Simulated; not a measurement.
## What spin–orbit coupling does to the bands of HfOs

```
CELL_PARAMETERS angstrom
3.23900 0.00000 0.00000
0.00000 3.23900 0.00000
0.00000 0.00000 3.23900
ATOMIC_POSITIONS crystal
Hf 0.00000 0.00000 0.00000
Os 0.50000 0.50000 0.50000
```

Atoms are numbered in the order listed.

The conventional cell has a = 3.239 Å, b = 3.239 Å, c = 3.239 Å, α = 90.00°, β = 90.00°, γ = 90.00°. Hf (atom 1) is surrounded by 8 Os at 2.81 Å. Around Os (atom 2) lie 8 Hf at 2.81 Å.

The cell is COD entry 1523505, as deposited and not checked against the literature; nothing was relaxed.

All numbers are computed: DFT, PBE, all-electron LAPW, scalar-relativistic; DFT, PBE, all-electron LAPW, Dirac equation with spin-orbit coupling.

Numerical set-up: a Γ-centred 13×13×13 k mesh, Fermi–Dirac smearing of 0.08 eV, basis error target 0.5 meV/atom, no spin polarisation.

Levels between -6 and 4 eV, each run counted from its own valence-band top where it has a gap, else its Fermi level. Scalar levels are listed once for both spins; with the coupling every spinor state is counted. Levels near the edges of the range can cross them.

At Γ (0.000, 0.000, 0.000) the scalar-relativistic levels are -5.26 (×2), -1.52 (×3), 2.58 (×2). What are they with spin–orbit coupling?

-5.26 (×4), -1.71 (×4), -1.11 (×2), 2.67 (×4).

At X (0.000, 0.500, 0.000) the scalar-relativistic levels are -4.99, -4.42, -3.46, -1.69 (×2), -0.89, -0.58, 1.15, 1.41 (×2). What are they with spin–orbit coupling?

-4.99 (×2), -4.42 (×2), -3.53 (×2), -2.03 (×2), -1.45 (×2), -0.86 (×2), -0.45 (×2), 1.19 (×2), 1.27 (×2), 1.67 (×2).

At R (0.500, 0.500, 0.500) the scalar-relativistic levels are -3.14 (×3), -1.99 (×3), 0.71 (×2). What are they with spin–orbit coupling?

-3.31 (×2), -3.13 (×4), -2.53 (×2), -1.72 (×4), 0.78 (×4).

Time and hardware: of two timed runs behind this (inputs of 2 atoms), the shorter took 8.3 min of wall time and the longer 9.3 min, on one thread (processor not recorded). The program was a development build.
